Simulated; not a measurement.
Runs of the program on SnS. It takes space group Cmcm (No. 63, orthorhombic). Conventional cell: a = 4.148 Å, b = 11.480 Å, c = 4.177 Å, α = 90.00°, β = 90.00°, γ = 90.00°. Sn (site symmetry m2m) is surrounded by 5 S at 2.63 to 2.96 Å. Around S (site symmetry m2m) lie 5 Sn at 2.63 to 2.96 Å. Measurements of this composition are mostly on another form, of space group No. 62.

```tsv
level	cutoff (eV)	gap on the mesh (eV)	pressure (GPa)	largest force (eV/Å)
HSE03	420	1.12	(c)	0.67
HSEsol	420	(b)	-4.9	0.75
r2SCAN0	500	1.98	-3.5	0.85
r2SCAN50	500	(a)	-4.2	1.04
```

Alike in all rows: task band structure; potentials or basis built-in PAW; no spin polarisation; cell as given; k mesh 4 × 4 × 4; smearing fermi-dirac 0.05 eV.

Fill in the values left out.

(a) 3.07; (b) 1.21; (c) -2.9.

Caveats: the k mesh misses the band edges, so the gap on the mesh is wider than the one along the path; spin-orbit coupling is left out, which moves the levels of the heavy elements; the cell was measured hot, at 905 K; the PAW data sets come from PBE, with cores solved anew for the run's functional, which leaves a small shift of forces and pressure; the thresholds are loose for stress; forces of over 1 eV/Å show positions far from the minimum, so gaps and moduli don't describe the material at rest (some runs).

A k mesh can miss the band edges, and the runs leave out spin-orbit coupling on Sn.

Wall time of the runs with 4 atoms in the input: HSEsol band structure, 16 min; HSE03 band structure, 16 min; r2SCAN0 band structure, 24 min; r2SCAN50 band structure, 26 min. They ran on 2 threads of Intel Xeon at 2.5 GHz (Skylake/Cascade Lake). This isn't a like-for-like benchmark. The hosts were shared, so the times are rough. The program was a development build.
